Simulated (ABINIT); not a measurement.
Crystal: TaRu.

```
Ta Ru
1.0
     3.05300    0.00000    0.00000
     0.00000    3.05300    0.00000
     0.00000    0.00000    3.38900
Ta Ru
1 1
Direct
  0.50000 0.50000 0.50000
  0.00000 0.00000 0.00000
```

Base run:

| Item | Value |
| --- | --- |
| Program | ABINIT 10.8.3 (patched build) |
| Functional | SCAN |
| Potentials or basis | JTH PAW PBE v2.0 |
| Cutoff | 626 eV |
| k mesh | 9 × 9 × 8 |
| Occupations | fermi-dirac, width 0.05 eV |
| Spin | no spin polarisation |

Its results: band gap on the k mesh none (metal or under the smearing width); pressure -5.6 GPa.

Question: The run is repeated on the same cell with these changes: functional from SCAN to PBEsol. What comes out?

Answer: Band gap on the k mesh none (metal or under the smearing width); pressure -5.0 GPa.

Caveats: the PAW data sets were made with another functional, which shifts forces and pressure a little.

Wall times with 2 atoms in the input: PBEsol single point, 63 s; SCAN single point, 5.3 min. They ran on one thread of Intel Xeon Platinum 8488C (Sapphire Rapids). Launch command: `abinit run.abi > log 2>&1`. This isn't a like-for-like benchmark. The hosts were shared with other jobs.
